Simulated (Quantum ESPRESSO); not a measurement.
Eu2O3 under changes of volume

One of the cells (14.469 Å³/atom); the others are scaled copies at fixed shape and fractional positions:

```xyz
5
Lattice="3.7883 0.0000 0.0000 -1.8941 3.2808 0.0000 0.0000 0.0000 5.8208" Properties=species:S:1:pos:R:3 pbc="T T T"
Eu    0.0000    2.1872    1.4112
Eu    1.8941    1.0936    4.4096
O     0.0000    2.1872    3.7900
O     1.8941    1.0936    2.0309
O     0.0000    0.0000    0.0000
```

Measurements of this composition are mostly on another form, of space group No. 206.

```yaml
Program: Quantum ESPRESSO 7.5
Functional: PBEsol
Potentials_or_basis: SSSP 1.3 efficiency PBE
Cutoff: 748 eV
Density_cutoff: 5987 eV
k_mesh: 8 × 8 × 5
Occupations: fermi-dirac, width 0.05 eV
Spin: collinear spin, ferromagnetic start
Starting_moments: "[7.0, 7.0, 0.0, 0.0, 0.0] μB"
```

```csv
volume (Å³/atom),energy over the lowest point (meV/atom),pressure (GPa),largest force (eV/Å)
13.601,10.25,6.2,0.240
13.890,2.14,2.7,0.109
14.179,0.00,-0.4,0.078
14.469,3.17,-3.2,0.165
14.758,11.06,-5.7,0.279
15.048,23.16,-7.9,0.385
15.337,?,?,?
```

Question: What does the run at 15.337 Å³/atom give?

Answer: Energy over the lowest point 39.01 meV/atom; pressure -9.8 GPa; largest force 0.482 eV/Å.

Worked out: A Birch-Murnaghan fit of order 3 (a polynomial in V^(-2/3)) to the other rows has its minimum at 14.15 Å³/atom with B0 = V·E''(V) = 146 GPa and B' = 4.8 at fixed shape and positions, which overstates the stiffness. It gives 38.94 meV/atom at 15.337 Å³/atom, against the run's 39.01, and -dE/dV = -9.7 GPa, against -9.8.

Energies are extrapolated to zero smearing.

Caveats: the potentials were made for another functional, which shifts forces and pressure; without U or exact exchange the f levels are misplaced, which can close gaps and shift moments and volumes.

Cost: 7 timed runs behind this (PBEsol single point; inputs of 5 atoms) took 3.2 to 3.8 min of wall time each (median 3.7 min), on 2 MPI ranks of Arm Neoverse V2. Launch command: `OMP_NUM_THREADS=1 mpirun -n 2 pw.x -nk 2 -in pw.in > pw.out`. The hosts were shared with other jobs, which can slow a run.
